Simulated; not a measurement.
## Equation of state of InHg from a dense series

```xyz
2
Lattice="1.7860 1.0311 4.3893 -1.7860 1.0311 4.3893 0.0000 -2.0623 4.3893" Properties=species:S:1:pos:R:3 pbc="T T T"
In    0.0000    0.0000    6.5840
Hg    0.0000    0.0000    0.0000
```

Atoms are numbered in the order listed.

The conventional cell has a = 3.572 Å, b = 3.572 Å, c = 13.168 Å, α = 90.00°, β = 90.00°, γ = 120.00°. In (atom 1) is surrounded by 6 Hg at 3.01 Å. Around Hg (atom 2) lie 6 In at 3.01 Å.

The cell is COD entry 2106113, as deposited and not checked against the literature; nothing was relaxed.

Spin–orbit coupling is left out, though it moves levels of the heavy atoms by tenths of an eV or more.

Method: DFT, PBEsol, all-electron LAPW, scalar-relativistic.

Settings: a Γ-centred 11×11×11 k mesh, Fermi–Dirac smearing of 0.05 eV, basis error target 1 meV/atom, no spin polarisation.

The cell is scaled evenly. Fractional coordinates are held (clamped ions).

```csv
V (Å³/atom),P (GPa)
22.796,3.81
23.766,1.47
24.008,0.99
24.251,0.53
24.493,0.10
24.736,-0.31
25.221,-1.06
25.706,-1.72
```

Q: Fit a third-order Birch–Murnaghan curve to the pressures.

A: P = (3B0/2)(y^(7/2) − y^(5/2))[1 + (3/4)(B0′ − 4)(y − 1)] with y = (V0/V)^(2/3) fits within 0.02 GPa for V0 = 24.546 Å³/atom, B0 = 42.1 GPa and B0′ = 5.41.

Q: Predict the pressure at the withheld volume, 23.281 Å³/atom.

A: There y = 1.0359, so the fit gives 2.57 GPa; the run gave 2.55 GPa.

Time and hardware: 9 timed runs behind this (inputs of 2 atoms) took 51 to 62 s of wall time each (median 52 s), on one thread of Arm Neoverse V2. Launch command: `dft run input.yaml --threads 1 --pin off --max-ram 3072MiB --backend cpu --events-out ev --progress --plain --runs-dir out`. The hosts were shared, and the program was a development build.
